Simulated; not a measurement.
How much does the functional matter for the cell of ZnGeAs2?

The starting cell is an entry of the Crystallography Open Database (1958):

```
Zn Ge As
1.0
    -2.83500    2.83500    5.57500
     2.83500   -2.83500    5.57500
     2.83500    2.83500   -5.57500
Zn Ge As
2 2 4
Direct
  0.00000 0.00000 0.00000
  0.75000 0.25000 0.50000
  0.50000 0.50000 0.00000
  0.25000 0.75000 0.50000
  0.37500 0.38900 0.51400
  0.61100 0.12500 0.98600
  0.87500 0.86100 0.48600
  0.13900 0.62500 0.01400
```

Atoms and cell were relaxed at zero pressure with plane-wave PAW DFT (one set of PAW datasets, made under PBE, for all functionals; 420 eV, r2SCAN 500 eV; 6×6×6 Γ-centred mesh, fermi-dirac occupations of width 0.020 eV; no spin polarisation, no spin-orbit coupling, no dispersion correction), keeping the symmetry (I-42d, No. 122).

Which functional gives the smallest cell, and how wide is the spread?

The relaxed conventional cells:

| functional | a (Å) | c (Å) | volume (Å³/atom) | formation energy (eV/atom) |
| --- | --- | --- | --- | --- |
| LDA | 5.595 | 11.083 | 21.69 | -0.134 |
| PBEsol | 5.654 | 11.188 | 22.35 | -0.132 |
| PBE | 5.750 | 11.360 | 23.47 | -0.168 |
| r2SCAN | 5.672 | 11.196 | 22.51 | -0.227 |
| the entry | 5.670 | 11.150 | 22.40 | – |

LDA gives the smallest volume and PBE the largest, 8.2 % more, the usual order, since LDA overbinds and PBE's gradient terms loosen the lattice. Against the entry's volume: LDA -3.2 %, PBEsol -0.2 %, PBE +4.8 %, r2SCAN +0.5 %. No verdict is drawn from this: the entry is old or was flagged in a check, so the entry may be off as well as the functionals. The formation energies span 0.10 eV an atom, lowest under r2SCAN.

Caveats: each relaxation keeps the start's symmetry, so a distorted cell may lie lower; computed cells are at 0 K with fixed nuclei, while the entry holds thermal expansion, often some tenths of a per cent in volume and more in soft crystals; formation energies are at zero smearing against the elements' usual phases under the same functional, gases as free molecules, uncorrected.

Cost: 5 timed runs behind this (inputs of 8 atoms) took 74 s to 3.3 min of wall time each (median 94 s), on 2 threads of Arm Neoverse V2. Launch command: `dft run input.yaml --threads 2 --pin off --max-ram 5632MiB --backend cpu --events-out ev --progress --plain --runs-dir out`. The hosts were shared, and the program was a development build.
